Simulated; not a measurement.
Input and command of a calculation (plane waves; scalar-relativistic PAW potentials unless the input names others):

```yaml
crystal:
  lattice:
    - [-3.1452826441, 0.0, 0.0]
    - [-1.5726413221, -2.7238946718, 0.0]
    - [-0.3930030664, -0.2269004262, 10.19378746]
  atoms:
    - { symbol: Al, position: [-0.028936911, -0.028936911, 0.347381885] }
    - { symbol: Al, position: [-0.070586911, -0.070586911, 0.847381885] }
    - { symbol: Ga, position: [0.6586417858, 0.6586417858, 0.096337105] }
    - { symbol: Ga, position: [0.6169917858, 0.6169917858, 0.596337105] }
    - { symbol: "N", position: [0.5913924701, 0.5913924701, 0.90365182] }
    - { symbol: "N", position: [0.6330424701, 0.6330424701, 0.40365182] }
    - { symbol: "N", position: [-0.0134803719, -0.0134803719, 0.161829195] }
    - { symbol: "N", position: [-0.0551303719, -0.0551303719, 0.661829195] }
basis:
  ecutwfc: 420
kpoints:
  mp_grid: { grid: [8, 8, 3] }
hamiltonian:
  xc: lda
scf:
  occupations: { method: gaussian, width: 0.05 }
  max_iter: 100
output:
  forces: true
  eigenvalues: true
  stress: true
total_charge: 6
```

```bash
dft run input.yaml --threads 2 --pin off --max-ram 5120MiB --backend cpu --events-out ev --progress --plain --runs-dir out
```

Abridged log:
```
Basis set: ecut = 420 eV, 1685 PW (Γ)
Bands: 31, of which v1, the nominal top of the filled ones, is band 23 counted from 1 (22 counted from 0)
Symmetry: 2 space group operations
k-points: 57 of 192 (time reversal used)
SCF iter   1: F=—  HF=-10029.801498 eV  |F-HF|=—  |Δ(HF+E_count)|=         —  Δρ=3.62e-1  dr2=1.63e2  ethr=1.77e-3  ⟨swp⟩=5.8  Hψ=8290  notcnv=0  defer=25
SCF iter   2: F=—  HF=-9997.581887 eV  |F-HF|=—  |Δ(HF+E_count)|=    3.22e1  Δρ=1.72e-1  dr2=5.39e1  ethr=1.77e-3  ⟨swp⟩=3.7  Hψ=5625  notcnv=0  defer=139
SCF iter   3: F=—  HF=-9987.735188 eV  |F-HF|=—  |Δ(HF+E_count)|=    9.85e0  Δρ=1.70e-1  dr2=4.12e1  ethr=1.77e-3  ⟨swp⟩=4.7  Hψ=5718  notcnv=0  defer=131
SCF iter   4: F=—  HF=-9983.929057 eV  |F-HF|=—  |Δ(HF+E_count)|=    3.81e0  Δρ=4.84e-2  dr2=3.17e0  ethr=1.77e-3  ⟨swp⟩=3.7  Hψ=4086  notcnv=0  defer=131
SCF iter   5: F=—  HF=-9983.454214 eV  |F-HF|=—  |Δ(HF+E_count)|=   4.75e-1  Δρ=1.71e-2  dr2=9.01e-1  ethr=1.77e-3  ⟨swp⟩=4.5  Hψ=3855  notcnv=0  defer=131
SCF iter   6: F=—  HF=-9983.356745 eV  |F-HF|=—  |Δ(HF+E_count)|=   9.75e-2  Δρ=1.95e-2  dr2=4.42e-1  ethr=1.77e-3  ⟨swp⟩=5.1  Hψ=3319  notcnv=0  defer=131
SCF iter   7: F=—  HF=-9983.317669 eV  |F-HF|=—  |Δ(HF+E_count)|=   3.91e-2  Δρ=4.27e-3  dr2=2.44e-2  ethr=9.61e-4  ⟨swp⟩=2.3  Hψ=2154  notcnv=0  defer=129
SCF iter   8: F=—  HF=-9983.312952 eV  |F-HF|=—  |Δ(HF+E_count)|=   4.72e-3  Δρ=2.58e-3  dr2=8.37e-3  ethr=5.30e-5  ⟨swp⟩=3.5  Hψ=2354  notcnv=0  defer=130
SCF iter   9: F=—  HF=-9983.310985 eV  |F-HF|=—  |Δ(HF+E_count)|=   1.97e-3  Δρ=1.70e-3  dr2=4.57e-3  ethr=1.82e-5  ⟨swp⟩=2.5  Hψ=3008  notcnv=0  defer=129
SCF iter  10: F=—  HF=-9983.310626 eV  |F-HF|=—  |Δ(HF+E_count)|=   3.59e-4  Δρ=5.35e-4  dr2=5.23e-4  ethr=9.93e-6  ⟨swp⟩=1.9  Hψ=1916  notcnv=0  defer=130
SCF iter  11: F=—  HF=-9983.310588 eV  |F-HF|=—  |Δ(HF+E_count)|=   3.81e-5  Δρ=1.62e-4  dr2=3.76e-5  ethr=1.14e-6  ⟨swp⟩=2.1  Hψ=1986  notcnv=0  defer=129
SCF iter  12: F=—  HF=-9983.310587 eV  |F-HF|=—  |Δ(HF+E_count)|=   1.48e-6  Δρ=7.70e-5  dr2=5.83e-6  ethr=8.17e-8  ⟨swp⟩=2.0  Hψ=2724  notcnv=0  defer=129
SCF iter  13: F=—  HF=-9983.310584 eV  |F-HF|=—  |Δ(HF+E_count)|=   2.51e-6  Δρ=2.11e-5  dr2=4.73e-7  ethr=1.27e-8  ⟨swp⟩=2.2  Hψ=2540  notcnv=0  defer=129
SCF iter  14: F=-9983.310584 eV  HF=-9983.310584 eV  |F-HF|=1.99e-8  |Δ(HF+E_count)|=   2.34e-8  Δρ=7.67e-6  dr2=6.73e-8  ethr=2.17e-10  ⟨swp⟩=13.0  Hψ=10631  notcnv=0
SCF 1 converged in 14 iterations: F = -9983.310584 eV  dr2 = 6.73e-8
SCF converged after 14 iterations
Free energy (F): -9983.310584 eV
Harris-Foulkes:  -9983.310584 eV  (|F-HF|=1.99e-8)
Internal energy: -9983.298600 eV  (E = F + TS)
E sigma→0 (E₀):  -9983.304592 eV
Entropy (-TS):   -0.011984 eV (-1.498 meV/atom)
Fermi energy:    5.487812 eV
--- Forces (eV/Å), atoms counted from 1 ---
  atom   1  Al    -0.04941134    -0.02852765     0.60726807
  atom   2  Al    -0.27428548    -0.15835880     0.53855951
  atom   3  Ga    -0.01546832    -0.00893064    -0.30742797
  atom   4  Ga     0.00333742     0.00192686    -0.30362388
  atom   5  N      0.10815084     0.06244092     0.94953637
  atom   6  N     -0.01698208    -0.00980461     0.75898948
  atom   7  N      0.16578741     0.09571740    -1.22018490
  atom   8  N      0.07887413     0.04553800    -1.02318233
--- Stress (GPa, compression-positive) ---
       57.802246       0.633322       0.356078
        0.633322      57.070948       0.205581
        0.356078       0.205582      50.816631
  P = ⅓ Tr σ = 55.2299 GPa (552.299 kbar)
```

Question: What is wrong with this input?

Answer: The fault is a net charge on a solid that should be neutral, 6 electrons a cell too few, offset by a uniform background, so that energy and pressure hang on that convention (total_charge: not typed → 6, the first being the value of the sound run). Setting it back cures it. The run converged all the same, with a total energy on another zero, pressure 55.23 GPa (with the neutralising background of the charged cell), largest force 1.235 eV/Å, no gap on the mesh, so convergence alone doesn't show that an input is right. A reference run from the same start on usual settings converged with pressure -5.42 GPa, largest force 0.750 eV/Å, gap on the mesh 2.81 eV.

The run took 11 s on 2 threads of AMD EPYC 7R43 64-Core Processor (Zen 3), on a shared host, peak memory 0.43 GiB.